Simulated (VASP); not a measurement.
K2S:

```xyz
3
Lattice="0.0000 3.7069 3.7069 3.7069 0.0000 3.7069 3.7069 3.7069 0.0000" Properties=species:S:1:pos:R:3 pbc="T T T"
K     1.8535    1.8535    1.8535
K     5.5604    5.5604    5.5604
S     0.0000    0.0000    0.0000
```

The cell is a database's computed one.

- Program: VASP 6.6.1
- Task: single point
- Functional: PBE
- Potentials or basis: VASP PAW PBE potentials, release 64 (K_sv, S)
- Cutoff: 520 eV
- k mesh: 6 × 6 × 6
- Occupations: fermi-dirac, width 0.05 eV
- Spin: no spin polarisation

On this cell: pressure 0.4 GPa; largest force zero by symmetry; band gap on the k mesh 2.37 eV, indirect (least direct gap 2.56 eV).

The same run follows on a disturbed copy (atoms moved at random, drawn with an rms of 0.05 Å):

```
K S
1.0
     0.00000    3.70694    3.70694
     3.70694    0.00000    3.70694
     3.70694    3.70694    0.00000
K S
2 1
Direct
  0.25583 0.23884 0.25856
  0.74806 0.75261 0.75736
  0.99121 0.01335 0.00183
```

**Question.** What changes?

**Answer.** The energy moves by +2.9 meV/atom; pressure 0.5 GPa; largest force 0.166 eV/Å; band gap on the k mesh 2.36 eV, indirect (least direct gap 2.55 eV).

Forces in eV/Å, atoms in the order of the input:
```
K    0.093 -0.101  0.038
K   -0.004 -0.032  0.006
S   -0.089  0.133 -0.044
```

Stress tensor (GPa, compression positive):
```
 0.46  0.02 -0.06
 0.02  0.44  0.09
-0.06  0.09  0.46
```

A k mesh can miss the band edges.

Of two timed runs behind this (PBE single point; inputs of 3 atoms), the shorter took 75 s of wall time and the longer 7.2 min, on one MPI rank of Intel Xeon Platinum 8488C (Sapphire Rapids). Launch command: `mpirun -np 1 vasp_std > vasp.out`. The hosts were shared with other jobs.
